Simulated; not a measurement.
**Point defect: Pb vacancy in Pb**

Method: DFT PBE, scalar-relativistic, plane waves, PAW. Run with 420 eV cutoff, 4×4×4 k-mesh, Gaussian smearing of 0.10 eV, no spin polarisation.

Host crystal, relaxed:

```xyz
1
Lattice="0.0000 2.5195 2.5195 2.5195 0.0000 2.5195 2.5195 2.5195 0.0000" Properties=species:S:1:pos:R:3 pbc="T T T"
Pb    0.0000    0.0000    0.0000
```

Supercell of 16 atoms, rows in host cell vectors: 1 -3 1; 1 1 1; -3 1 1. Atoms relax at the host's cell, keeping the symmetry that the supercell leaves at the site. The cell is small, so energies carry finite-size errors of tenths of an eV. The host is a metal. Atoms are taken from and returned to the elements' standard states.

Spin-orbit coupling is left out, which matters for the bands and energies of heavy elements.

Defect: Pb vacancy at (0.000, 0.000, 0.000) of the host cell.

(1) What is the formation energy of the neutral defect?

(2) Does the neutral defect carry a moment, and how do its surroundings relax?

Results:

(1) 0.48 eV.

(2) The neutral run had no spin polarisation, so a moment wasn't tested. The nearest neighbours before are 12 Pb at 3.56 Å; after relaxation the atoms near the site are 12 Pb at 3.55 Å; the largest move is 0.02 Å.

Cost: 2 runs of about 2.1 core-minutes in all, on Intel Xeon Processor @ 2.70GHz (shared hosts).